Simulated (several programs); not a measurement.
**TlBiTe2 (R-3m) from semi-empirical methods to plane-wave DFT**

TlBiTe2 (started from an entry of an open crystallographic database), relaxed with r2SCAN in the unnamed code, was computed with several methods. It is trigonal, R-3m (No. 166); a = 4.555 Å, c = 23.817 Å in the conventional setting, 35.66 Å³ an atom. Around Tl lie 6 Te at 3.43 Å; around Bi lie 6 Te at 3.17 Å; around Te lie 3 Bi at 3.17 Å and 3 Tl at 3.43 Å. The values are computed, spin-unpolarised, and not measurements.

```
Tl Bi Te
1.0
     2.27739    1.31485    7.93886
    -2.27739    1.31485    7.93886
     0.00000   -2.62970    7.93886
Tl Bi Te
1 1 2
Cartesian
  0.0000 0.0000 0.0000
  0.0000 0.0000 11.9083
  0.0000 0.0000 18.0799
  0.0000 0.0000 5.7366
```

Gaps and times are for a single point on this cell; volume and bulk modulus come from each method's own relaxation or energy curve at fixed shape, which is too stiff where a cell has free coordinates or axes. Times are rough, from shared hosts (Arm Neoverse V1). A double dagger marks a value from a curve with shape and coordinates held. PM6 (MOPAC), PM7 (MOPAC), GFN1-xTB (tblite), GFN2-xTB (tblite) treat a cluster of cells at its zone centre, which samples few k points: where these miss a band edge, the gap comes out too large for that reason alone. Gaps from k meshes are read at a limited set of points (mesh, symmetry points, PBE's band edges), so each method's own least gap may be somewhat smaller. xTB and the PM methods were fitted mostly to molecules, and can miss a solid's gap by electronvolts. Minimal bases can be far off for gaps. Times of the plane-wave ladder aren't listed, since it ran on unlike processors and cards. Curves at held shape can't give the bulk modulus of a layered or molecular crystal, so none is listed. GLLB-SC's gap includes the derivative discontinuity. d marks a direct gap, i an indirect one (no mark: not told apart), a dash a value that wasn't computed or didn't pass its checks.

```
                              method              kind  gap (eV)  own volume (Å³/atom)  bulk modulus (GPa)  atoms computed  processor time
                              PBEsol         semilocal         –                 33.74                   –               4               –
light PBE (260 eV and a coarse mesh)  light plane-wave    0.43 i                     –                   –               4             3 s
                   GFN1-xTB (tblite)     tight binding      0.79                     –                   –         cluster               –
              PBE/single zeta (GPAW)       small basis    0.27 d                     –                   –               4               –
                   GFN2-xTB (tblite)     tight binding      0.57                     –                   –         cluster               –
                                 PBE         semilocal    0.40 i                 36.30                   –               4               –
                                 LDA         semilocal    0.36 d                     –                   –               4               –
                         PM7 (MOPAC)    semi-empirical      4.58                     –                   –         cluster               –
                              r2SCAN         semilocal    0.66 d                 35.66                   –               4               –
                      PBE/SZV (CP2K)       small basis    0.30 d                38.81‡                   –               4               –
                     PBE/DZVP (CP2K)       small basis    0.36 i                36.68‡                   –               4               –
                         PM6 (MOPAC)    semi-empirical      2.51                     –                   –         cluster               –
                      GLLB-SC (GPAW)   model potential      0.94                     –                   –               4               –
                             PBE+SOC         semilocal    0.08 i                     –                   –               4               –
                                PBE0            hybrid    1.28 d                     –                   –               4               –
                               HSE06            hybrid    0.76 d                     –                   –               4               –
```

Against HSE06 (0.76 eV) and with closed or daggered gaps left aside, the nearest gap at the points sampled is that of GFN1-xTB (tblite) (+0.03 eV) and the farthest that of PM7 (MOPAC) (+3.82 eV). HSE06 is only a yardstick of convenience, and nearness to it can be luck.

Volumes against r2SCAN's: PBEsol -5.4 %, PBE +1.8 %.

Only the rows marked +SOC include spin-orbit coupling.
